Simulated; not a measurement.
In3Cu:

```
In Cu
1.0
     7.04762    0.00000    0.00000
    -3.52381    6.10342    0.00000
     0.00000    0.00000    4.42876
In Cu
6 2
Direct
  0.18050 0.36099 0.25000
  0.18050 0.81950 0.25000
  0.63901 0.81950 0.25000
  0.81950 0.63901 0.75000
  0.81950 0.18050 0.75000
  0.36099 0.18050 0.75000
  0.33333 0.66667 0.75000
  0.66667 0.33333 0.25000
```

The cell comes from a database or a generator and needn't be the stable form of this composition.

```yaml
Program: an electronic-structure code
Task: single point
Functional: PBE
Potentials_or_basis: built-in PAW
Cutoff: "420 eV (not typed: the program's choice for these potentials)"
k_mesh: 5 × 5 × 6
Occupations: fermi-dirac, width 0.05 eV
Spin: no spin polarisation
```

On this cell: pressure -0.5 GPa; largest force 0.076 eV/Å; band gap on the k mesh none (metal or under the smearing width).

The same run follows on a disturbed copy (atoms moved at random, drawn with an rms of 0.05 Å):

```
CELL_PARAMETERS angstrom
7.04762 0.00000 0.00000
-3.52381 6.10342 0.00000
0.00000 0.00000 4.42876
ATOMIC_POSITIONS crystal
In 0.17771 0.35564 0.26069
In 0.18946 0.82814 0.24775
In 0.63345 0.81823 0.25136
In 0.81930 0.64696 0.76126
In 0.81639 0.18088 0.73700
In 0.35551 0.17824 0.74686
Cu 0.32521 0.65532 0.75328
Cu 0.66282 0.34068 0.25359
```

Question: What does the disturbed cell give?

Answer: The energy (extrapolated to zero smearing) moves by +4.2 meV/atom; pressure -0.5 GPa; largest force 0.303 eV/Å; band gap on the k mesh none (metal or under the smearing width).

Forces in eV/Å, atoms in the order of the input:
```
In  -0.054  0.156 -0.254
In   0.017 -0.197  0.077
In  -0.031 -0.062 -0.012
In   0.069 -0.156 -0.145
In  -0.130  0.104  0.246
In   0.144  0.151  0.116
Cu  -0.004  0.005  0.018
Cu  -0.012 -0.001 -0.047
```

Stress tensor (GPa, compression positive):
```
 0.25 -0.05 -0.05
-0.05  0.04  0.04
-0.05  0.04 -1.73
```

Run times: of two timed runs behind this (PBE single point; inputs of 8 atoms), the shorter needed 6.9 s of wall time and the longer 27 s, on 4 threads of Arm Neoverse V1. Launch command: `dft run input.yaml --threads 4 --pin off --max-ram 10240MiB --backend cpu --events-out ev --progress --plain --runs-dir out`. The hosts were shared, so the times are rough. The program was a development build.
